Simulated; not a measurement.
**An input for MnS**

System: MnS, a measured crystal structure (space group F-43m); the cell holds 2 atoms. Source: COD entry 9008854, which need not be the ambient phase.

Level of theory: DFT, PBE, PAW, plane waves, scalar-relativistic.

```yaml
crystal:
  lattice:
    - [0.0, 2.8, 2.8]
    - [2.8, 0.0, 2.8]
    - [2.8, 2.8, 0.0]
  atoms:
    - { symbol: Mn, position: [0.0, 0.0, 0.0], spin: 4.5 }
    - { symbol: S, position: [0.75, 0.75, 0.75] }
magnetization:
  spin_polarized: true
hamiltonian:
  xc: pbe
  pseudopotentials: { kind: paw }
basis:
  ecutwfc: 420
kpoints:
  mp_grid: { grid: [7, 7, 7] }
scf:
  occupations: { method: fermi_dirac, width: 0.05 }
  lower_state_search: "off"
  n_extra_bands: 1
  max_iter: 100
output:
  forces: true
  stress: true
```

With one magnetic atom in the cell its copies can only be parallel; orders in a larger cell may lie lower. Only one magnetic start was run, with no search, so the state need not be the lowest.

Command:
```sh
dft run input.yaml --threads 2 --pin off --max-ram 5120MiB --backend cpu --events-out ev --progress --plain --runs-dir out
```

Machine: 2 threads of Arm Neoverse V1, with other jobs on the host.

Does the program run this input?

No, it refuses it: inconsistent input (scf.n_extra_bands): n_bands = 12 cannot host the net starting moment |Σ_I m_I| = 4.5000 μB: with N_el = 21 the majority spin channel must hold (N_el + |M|)/2 = 12.7500 electrons at no more than one per band — at least 13 bands (12 bands cap the reachable moment at 2·n_bands − N_el = 3.0000 μB) [...]

What has to change?

The setting at fault is “1 band beyond the filled ones”: with Fermi–Dirac smearing of 0.05 eV and the automatic number of bands the same cell converges in 10 iterations, spin-polarised, site moments Mn1 4.14 μB, total 4.89 μB per cell, no gap on the k-mesh. Changes that cure it: 12 bands beyond the filled ones (10 iterations).
